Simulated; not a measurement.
These are results of DFT PBE, scalar-relativistic, plane waves, PAW, and for the lanthanide a 4f-in-core norm-conserving potential, in the program, not measurements. Settings: cutoff 690 eV, Γ-centred meshes spaced at most about 0.3 Å⁻¹, and about 0.25 Å⁻¹ or finer for metals (2π included), Gaussian smearing. No spin polarisation.

These are static total energies at zero pressure.

**Question.** Order these relaxed structures of HoRh by energy, lowest first, with the energy over the lowest of them.
A.

```
CELL_PARAMETERS angstrom
4.20072 0.00000 0.00000
-2.10036 3.63793 0.00000
0.00000 0.00000 5.74980
ATOMIC_POSITIONS crystal
Ho 0.33333 0.66667 0.25000
Ho 0.66667 0.33333 0.75000
Rh 0.00000 0.00000 0.00000
Rh 0.00000 0.00000 0.50000
```

B.

```
CELL_PARAMETERS angstrom
3.38869 0.00000 0.00000
0.00000 3.38869 0.00000
0.00000 0.00000 3.44145
ATOMIC_POSITIONS crystal
Ho 0.00000 0.00000 0.00000
Rh 0.50000 0.50000 0.50000
```

**Answer.** B (0 meV/atom), A (109 meV/atom). Forms: B tetragonally distorted caesium chloride type, P4/mmm; A nickel arsenide type, P6_3/mmc. Counting all near atoms (those within 1.25 times the shortest distance at each site; a plus sign parts nearer from farther groups): B has Ho 8+6, Rh 8+6; A has Ho 6, Rh 8. Both come from invented guesses.

Cells relaxed within their symmetry can be saddle points. Some candidate types were left out of the draw beforehand, so a known form may be missing.

The lanthanide is trivalent by construction, without f bands, f moments or other valences.
